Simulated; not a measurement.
Write the native input for the program that does the following.

- Task: single point
- Functional: PBEsol
- Potentials or basis: built-in PAW
- Cutoff: 420 eV (not typed: the program's choice for these potentials)
- k mesh: 12 × 12 × 12
- Occupations: fermi-dirac, width 0.05 eV
- Spin: no spin polarisation

The system is Nb3B4.

```
Nb B
1.0
    -1.56850    1.65250    7.41000
     1.56850   -1.65250    7.41000
     1.56850    1.65250   -7.41000
Nb B
3 4
Direct
  0.00000 0.50000 0.50000
  0.82000 0.82000 0.00000
  0.18000 0.18000 0.00000
  0.62400 0.62400 0.00000
  0.37600 0.37600 0.00000
  0.55600 0.05600 0.50000
  0.44400 0.94400 0.50000
```

The input as run:

input.yaml

```yaml
crystal:
  lattice:
    - [-1.5685, 1.6525, 7.41]
    - [1.5685, -1.6525, 7.41]
    - [1.5685, 1.6525, -7.41]
  atoms:
    - { symbol: Nb, position: [0.0, 0.5, 0.5] }
    - { symbol: Nb, position: [0.82, 0.82, 0.0] }
    - { symbol: Nb, position: [0.18, 0.18, 0.0] }
    - { symbol: B, position: [0.624, 0.624, 0.0] }
    - { symbol: B, position: [0.376, 0.376, 0.0] }
    - { symbol: B, position: [0.556, 0.056, 0.5] }
    - { symbol: B, position: [0.444, 0.944, 0.5] }
hamiltonian:
  xc: pbesol
  pseudopotentials: { kind: paw }
kpoints:
  mp_grid: { grid: [12, 12, 12] }
scf:
  occupations: { method: fermi_dirac, width: 0.05 }
output:
  forces: true
  stress: true
  eigenvalues: true
```

Potentials or basis: built-in PAW.

The run is started by

```console
$ dft run input.yaml --threads 4 --pin off --max-ram 11264MiB --backend cpu --events-out ev --progress --plain --runs-dir out
```

Results of the run:

| Property | Result |
| --- | --- |
| Pressure | -12.6 GPa |
| Largest force | 2.690 eV/Å |
| Band gap on the k mesh | none (metal or under the smearing width) |

Caveat: the PAW data sets come from PBE, with cores solved anew for the run's functional, which leaves a small shift of forces and pressure; forces of over 1 eV/Å show positions far from the minimum, so gaps and moduli don't describe the material at rest.

Wall time 4 s on 4 threads of Intel(R) Xeon(R) 6975P-C (Granite Rapids), with other jobs on the host, peak memory 0.81 GiB.
